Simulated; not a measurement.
**Defect calculation, host CdTe**

Level of theory: DFT PBE, scalar-relativistic, plane waves, PAW. Settings: 420 eV cutoff, 2×2×2 k-mesh, shifted by half a step, Gaussian smearing of 0.01 eV, collinear spin in charge +1, -1 alone.

Host crystal, relaxed:

```
Cd Te
1.0
     4.67673    0.00000    0.00000
    -2.33837    4.05017    0.00000
     0.00000    0.00000    7.66549
Cd Te
2 2
Direct
  0.33333 0.66667 0.00022
  0.66667 0.33333 0.50022
  0.33333 0.66667 0.37478
  0.66667 0.33333 0.87478
```

Supercell of 36 atoms, rows in host cell vectors: 1 -1 1; 1 2 1; -2 -1 1. Atoms relax at the host's cell from a start displaced at random by 0.05 Å near the defect, so other minima may exist. The cell is small, so energies carry finite-size errors of tenths of an eV. The host's Kohn–Sham gap is 0.61 eV. Atoms are taken from and returned to the elements' standard states. Charged cells are corrected for image charges with the computed static dielectric tensor (mean 12.1) and aligned with the host's potential at far atoms (alignment terms reach 0.10 eV). No band-filling term is added, and the Fermi level counts from the host's valence band top.

Spin-orbit coupling is left out, which matters for the bands and energies of heavy elements. Starting moments were lost in some runs.

The defect is a foreign atom on a Cd site at (0.333, 0.667, 0.000) of the host cell.

```tsv
charge	E_f at the valence band top (eV)	over the neutral state (eV)	moment (μB)	largest move (Å)	atoms near the site
+1	0.78	0.16	0.00	0.01	1 Te at 2.87 Å, 3 Te at 2.88 Å
0	0.62	0.00	0.00	0.02	1 Te at 2.87 Å, 3 Te at 2.88 Å
-1	2.27	1.65	0.00	0.06	1 Te at 2.88 Å, 2 Te at 2.89 Å, 1 Te at 2.94 Å
```

Among the charges computed the stable one is 0 at the valence band top and stays so across the gap. In charge +1, -1 the extra carrier would gain by moving to a band edge of the host, so it isn't bound in the gap. In charge +1, -1 the cell has partly filled bands: a level of the defect may be part filled, the carrier may sit in the host's bands, or levels may cross between the k points, so transitions that involve it are doubtful.

Task: Which element is it? Judge by the nearest distance in charge 0 and covalent radii.
A. Sr
B. Hg
C. Rb
D. Br
E. N

Result: B. The nearest neighbour is Te at 2.87 Å, and the summed covalent radii with Te are 2.58 Å for Br, 2.70 Å for Hg, 2.09 Å for N, 3.58 Å for Rb, 3.33 Å for Sr, so Hg fits best. Bonds can miss such sums by a tenth of an ångström or more.

This wurtzite form isn't the usual stable structure of the compound.

Time and hardware: 7 of the runs behind this took 10 s to 6.7 min of wall time each (median 63 s), on 1 to 4 threads of Arm Neoverse V2 or Intel Xeon 6975P-C (Granite Rapids), where recorded. Of these: PBE single point, 63 s on 4 threads; PBE relaxation (3 runs), 3 to 6.7 min each on 4 threads. Launch command of the longest: `dft run input.yaml --threads 4 --pin off --max-ram 10240MiB --backend cpu --events-out ev --progress --plain --runs-dir out`. The times give a sense of scale, and aren't a controlled comparison. Some machines were shared with other jobs. The program was a development build.
